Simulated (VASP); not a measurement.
MgSe:

```
Se Mg
1.0
     0.00000    2.96893    2.96893
     2.96893    0.00000    2.96893
     2.96893    2.96893    0.00000
Se Mg
1 1
Direct
  0.74608 0.74283 0.75848
  0.00074 0.02875 0.00361
```

The cell comes from a database or a generator and needn't be the stable form of this composition.

The cell isn't the ideal one: atoms moved at random, drawn with an rms of 0.1 Å.

* Program: VASP 6.6.1
* Task: relaxation of the atoms
* Functional: r2SCAN
* Potentials or basis: VASP PAW PBE potentials, release 64 (Se, Mg)
* Cutoff: 520 eV
* k mesh: 8 × 8 × 8
* Occupations: gaussian, width 0.05 eV
* Spin: no spin polarisation

At the start: pressure 0.4 GPa; volume 26.17 Å³/atom.

Where does the relaxation end?

Over 9 steps the energy falls by 29.9 meV/atom; space group F-43m (No. 216, to 0.05 Å).

Step by step:
| step | energy change (eV) | largest force (eV/Å) | pressure (GPa) |
| --- | --- | --- | --- |
| 1 | 0.0000 | 0.8189 | 0.42 |
| 2 | -0.0453 | 0.3678 | 0.14 |
| 3 | -0.0566 | 0.1785 | 0.06 |
| 4 | -0.0566 | 0.1777 | 0.06 |
| 5 | -0.0592 | 0.0777 | 0.04 |
| 6 | -0.0597 | 0.0278 | 0.03 |
| 7 | -0.0597 | 0.0279 | 0.03 |
| 8 | -0.0598 | 0.0083 | 0.03 |
| 9 | -0.0598 | 0.0036 | 0.03 |

Final structure:
```xyz
2
Lattice="0.0000 2.9689 2.9689 2.9689 0.0000 2.9689 2.9689 2.9689 0.0000" Properties=species:S:1:pos:R:3 pbc="T T T"
Se    4.5034    4.4662    4.4809
Mg    0.0499    2.9826    2.9961
```

Caveat: the PAW data sets were made with another functional, which shifts forces and pressure a little.

Time and hardware: the r2SCAN relaxation behind this (2 atoms in its input) needed 9.5 min of wall time on one MPI rank of Intel Xeon 6975P-C (Granite Rapids). Command: `mpirun -np 1 vasp_std > vasp.out`. The host was shared, so the time is rough.
